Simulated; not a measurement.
# An elastic constant from a strain scan in CdTe

Theory: DFT r2SCAN, scalar-relativistic, plane waves, PAW. Settings: plane waves to 500 eV, k-mesh 8×8×8 (Γ-centred), Gaussian smearing 0.05 eV. No spin polarisation. Energies are free energies at this smearing, counted from the undisturbed cell; pressure is positive in compression.

Reference structure (relaxed at this level):

```
Cd Te
1.0
     0.00000    3.27790    3.27790
     3.27790    0.00000    3.27790
     3.27790    3.27790    0.00000
Cd Te
1 1
Direct
  0.00000 0.00000 0.00000
  0.75000 0.75000 0.75000
```

The cell is strained by ε times the Voigt pattern (0, 0, 0, 1, 0, 0) (xx, yy, zz, yz, xz, xy; engineering shear) with fractional coordinates fixed. The cell holds 2 atoms in V0 = 70.44 Å³. The stress column is τ = (1/V0) dE/dε, got from the stress tensor σ (compression positive) at each point as −det(1 + εP) σ : P(1 + εP)⁻¹, with P the pattern as a tensor.

```
      ε  ΔE (meV/atom)  τ (GPa)
-0.0350          4.806   -1.252
-0.0300          3.529   -1.072
-0.0250          2.450   -0.893
-0.0200          1.567   -0.714
-0.0150          0.880   -0.535
-0.0100          0.390   -0.357
-0.0050          0.096   -0.178
 0.0000          0.000    0.000
 0.0050          0.096    0.178
 0.0100          0.390    0.357
 0.0150          0.880    0.535
 0.0200          1.567    0.714
 0.0250          2.450    0.893
 0.0300          3.529    1.072
 0.0350          4.806    1.252
 0.0400              ?        ?
```

Q: Which combination of elastic constants does this scan measure, and how large is it?

A: For small ε, τ = τ0 + Kε with K = pᵀCp, which for this pattern is C44 in the cubic axes. The parabola through τ at ε = -0.0050, 0 and 0.0050 has slope K = 36 GPa at zero. The energies per cell, E = NΔE, of the wider pair ε = ±0.0300 give K = 2[E(ε₊)/ε₊ − E(ε₋)/ε₋]/[(ε₊ − ε₋)V0] = 36 GPa, in agreement. These are clamped-ion values.

Q: Predict the withheld row at ε = 0.0400 from the harmonic law, and compare.

A: ΔE = V0(τ0 ε + Kε²/2)/N = 6.270 meV/atom and τ = 1.43 GPa. The calculation gives 6.283 meV/atom and 1.43 GPa, a miss of 0.2 % of the harmonic energy, so the harmonic law still holds here.

Forces appear on the atoms along this scan, and letting them relax would lower the energy and soften the response.

Time and hardware: 9 of the runs behind this (r2SCAN single point; inputs of 2 atoms) took 4.5 to 58 s of wall time each (median 52 s), on 1 to 2 threads of Arm Neoverse V2 or Intel Xeon at 2.5 GHz (Skylake/Cascade Lake). Launch command of the longest: `dft run input.yaml --threads 1 --pin off --max-ram 2560MiB --backend cpu --events-out ev --progress --plain --runs-dir out`. The hosts were shared, and the program was a development build.
